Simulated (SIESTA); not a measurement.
SbS under changes of volume

One of the cells (50.881 Å³/atom); the others are scaled copies at fixed shape and fractional positions:

```
Sb S
1.0
     3.89507    0.00000    0.00000
     0.05116    5.04080    0.00000
     0.37515    1.10337   10.36577
Sb S
2 2
Direct
  0.73093 0.19237 0.57869
  0.26907 0.80763 0.42131
  0.23851 0.57549 0.63834
  0.76149 0.42451 0.36166
```

| Property | Result |
| --- | --- |
| Program | SIESTA 5.4.2 |
| Functional | PBE |
| Potentials or basis | PseudoDojo 0.4 standard (PBE files) |
| Basis | DZP (energy shift 0.003 Ry; two zetas on semicore shells) |
| Grid cutoff | 500 Ry |
| Energy shift | 0.003 Ry |
| k mesh | 7 × 6 × 3 |
| Occupations | fermi-dirac, width 0.05 eV |
| Spin | no spin polarisation |

```tsv
volume (Å³/atom)	energy over the lowest point (meV/atom)	largest force (eV/Å)
46.890	?	?
47.888	26.07	1.046
48.886	13.03	0.779
50.881	0.46	0.305
51.879	0.00	0.122
52.876	2.97	0.202
```

Q: What does the run at 46.890 Å³/atom give?

A: Energy over the lowest point 44.25 meV/atom; largest force 1.338 eV/Å.

Worked out: A Birch-Murnaghan fit of order 3 (a polynomial in V^(-2/3)) to the other rows has its minimum at 51.50 Å³/atom with B0 = V·E''(V) = 29 GPa and B' = 4.4 at fixed shape and positions, which overstates the stiffness. It gives 44.27 meV/atom at 46.890 Å³/atom, against the run's 44.25.

Energies are extrapolated to zero smearing.

Caveats: the basis of atomic orbitals isn't converged, which shifts pressures, moduli and gaps.

Cost: 6 timed runs behind this (PBE single point; inputs of 4 atoms) took 27 to 36 s of wall time each (median 28 s), on one thread of Intel Xeon 6975P-C (Granite Rapids). Launch command of the longest: `siesta < SbS.fdf > SbS.out 2>&1`. The hosts were shared with other jobs.
